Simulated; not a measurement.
Runs of the program on ScF3. Symmetry: Pm-3m, No. 221, cubic system. The conventional cell has a = 4.012 Å, b = 4.012 Å, c = 4.012 Å, α = 90.00°, β = 90.00°, γ = 90.00°. Sc (site symmetry m-3m) is surrounded by 6 F at 2.01 Å. F (site symmetry 4/mmm) is surrounded by 2 Sc at 2.01 Å.

| level | U | gap on the mesh (eV) | pressure (GPa) |
| --- | --- | --- | --- |
| PBEsol+U | Sc d U = 4 eV | (b) | (a) |
| PBEsol+U | Sc d U = 6 eV | 7.67 | 5.4 |
| PBEsol | - | 6.32 | (c) |
| PBEsol+U | Sc d U = 2 eV | 6.78 | 2.1 |
| PBEsol+U | Sc d U = 8 eV | 7.58 | 7.2 |

Alike in all rows: task density of states; potentials or basis all-electron LAPW, scalar-relativistic; no spin polarisation; cell as given; k mesh 7 × 7 × 7; cutoff (eV) 355; smearing fermi-dirac 0.05 eV; basis error allowed 0.002 eV/atom.

Fill in the values left out.

(a) 3.7; (b) 7.29; (c) 0.6.

Caveats: an odd mesh through Γ misses points on the zone boundary, where band edges often lie; U is the effective U less J, on atomic orbitals that reach past the spheres (some runs).

Run times: 5 timed runs behind this (inputs of 4 atoms) took 13 to 21 s of wall time each (median 20 s), on 2 threads of Intel Xeon at 2.5 GHz (Skylake/Cascade Lake). The hosts were shared with other jobs. The program was a development build.
